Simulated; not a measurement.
# LaMg₃: stiffness from a series of strains

```xyz
4
Lattice="0.0000 3.7465 3.7465 3.7465 0.0000 3.7465 3.7465 3.7465 0.0000" Properties=species:S:1:pos:R:3 pbc="T T T"
La    0.0000    0.0000    0.0000
Mg    3.7465    3.7465    3.7465
Mg    1.8733    1.8733    1.8733
Mg    5.6197    5.6197    5.6197
```

Atoms are numbered in the order listed.

The conventional cell has a = 7.493 Å, b = 7.493 Å, c = 7.493 Å, α = 90.00°, β = 90.00°, γ = 90.00°. Around La (atom 1) lie 8 Mg at 3.24 Å. Mg (atom 2) is surrounded by 8 Mg at 3.24 Å. Around Mg (atom 3) lie 4 La at 3.24 Å and 4 Mg at 3.24 Å.

The cell is COD entry 1522791, as deposited and not checked against the literature; nothing was relaxed. It is an old determination, and later ones may differ.

No spin–orbit coupling, which matters for the heavy atoms here.

The calculation used DFT, LDA, all-electron LAPW, scalar-relativistic.

Numerical set-up: a Γ-centred 9×9×9 k mesh, Fermi–Dirac smearing of 0.03 eV, basis error target 0.5 meV/atom, no spin polarisation.

The strain is applied along the Cartesian axes of the cell as listed (the other components stay zero). Fractional coordinates are held (clamped ions).

σ is the change of stress from the unstrained cell, whose pressure is -2.36 GPa (positive in compression); in σ tension is positive, so slopes are stress–strain coefficients at that pressure. In a metal the k mesh adds noise.

Only quantities that a quadratic follows smoothly over the whole series are listed; rougher ones are left out.

```csv
εzz,σzz (GPa),σxx (GPa)
-0.0200,-1.08,-0.49
0.0000,0.00,0.00
0.0100,0.49,0.23
0.0200,0.95,0.45
```

Question: Fit the series and read off the stiffness at zero strain.

Answer: Least-squares fits y = p0 + p1 x + p2 x² to the rows give σzz (GPa): p1 = 50.7, p2 = -160; σxx (GPa): p1 = 23.5, p2 = -50. So C11 = 51 GPa and C12 = 24 GPa, which gives B = (C11 + 2 C12)/3 = 33 GPa.

Question: One run, at εzz = -0.0100, is withheld. Predict its row.

Answer: The fits give -0.52, -0.24; the run gave -0.52, -0.24.

Timing: 5 timed runs behind this (inputs of 4 atoms) needed 51 to 55 s of wall time each (median 54 s), on one thread of AMD EPYC 7R43 (Zen 3) or Arm Neoverse V1. Launch command: `dft run input.yaml --threads 1 --pin off --max-ram 4096MiB --backend cpu --events-out ev --progress --plain --runs-dir out`. The hosts were shared, and the program was a development build.
